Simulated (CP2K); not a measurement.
## Ga2Cu under changes of volume

One of the cells (15.588 Å³/atom); the others are scaled copies at fixed shape and fractional positions:

```
CELL_PARAMETERS angstrom
2.83000 0.00000 0.00000
0.00000 2.83000 0.00000
0.00000 0.00000 5.83900
ATOMIC_POSITIONS crystal
Ga 0.50000 0.50000 0.70500
Ga 0.50000 0.50000 0.29500
Cu 0.00000 0.00000 0.00000
```

```yaml
Program: CP2K 2026.2
Functional: PBE
Potentials_or_basis: POTENTIAL_UZH Ga GTH-PBE-q13, Cu GTH-PBE-q11; TZVP-MOLOPT-PBE-GTH basis
Density_cutoff: 6123 eV
k_mesh: 9 × 9 × 5
Occupations: fermi-dirac, width 0.05 eV
Spin: no spin polarisation
```

```csv
volume (Å³/atom),energy over the lowest point (meV/atom),pressure (GPa),largest force (eV/Å)
14.653,?,?,?
14.964,21.38,6.3,0.979
15.276,11.19,4.2,0.983
15.588,2.68,2.2,0.977
15.900,0.00,0.5,1.007
16.212,0.46,-1.0,1.042
16.523,3.71,-2.3,1.080
```

Q: What does the run at 14.653 Å³/atom give?

A: Energy over the lowest point 35.94 meV/atom; pressure 8.7 GPa; largest force 0.981 eV/Å.

Worked out: A Birch-Murnaghan fit of order 3 (a polynomial in V^(-2/3)) to the other rows has its minimum at 16.04 Å³/atom with B0 = V·E''(V) = 95 GPa (rough, since the energies scatter) at fixed shape and positions, which overstates the stiffness. It gives 36.39 meV/atom at 14.653 Å³/atom, against the run's 35.94, and -dE/dV = 8.6 GPa, against 8.7.

Energies are extrapolated to zero smearing.

Caveats: the basis of atomic orbitals isn't converged, which shifts pressures, moduli and gaps; forces of over 1 eV/Å show positions far from the minimum, so gaps and moduli don't describe the material at rest (some runs).

Timing: 7 timed runs behind this (PBE single point; inputs of 3 atoms) needed 2.5 to 3.7 min of wall time each (median 2.8 min), on one thread of Intel Xeon at 2.7 GHz. Launch command: `OMP_NUM_THREADS=1 cp2k.psmp -i ga2cu_eos.inp -o ga2cu_eos.out`. The hosts were shared with other jobs, which can slow a run.
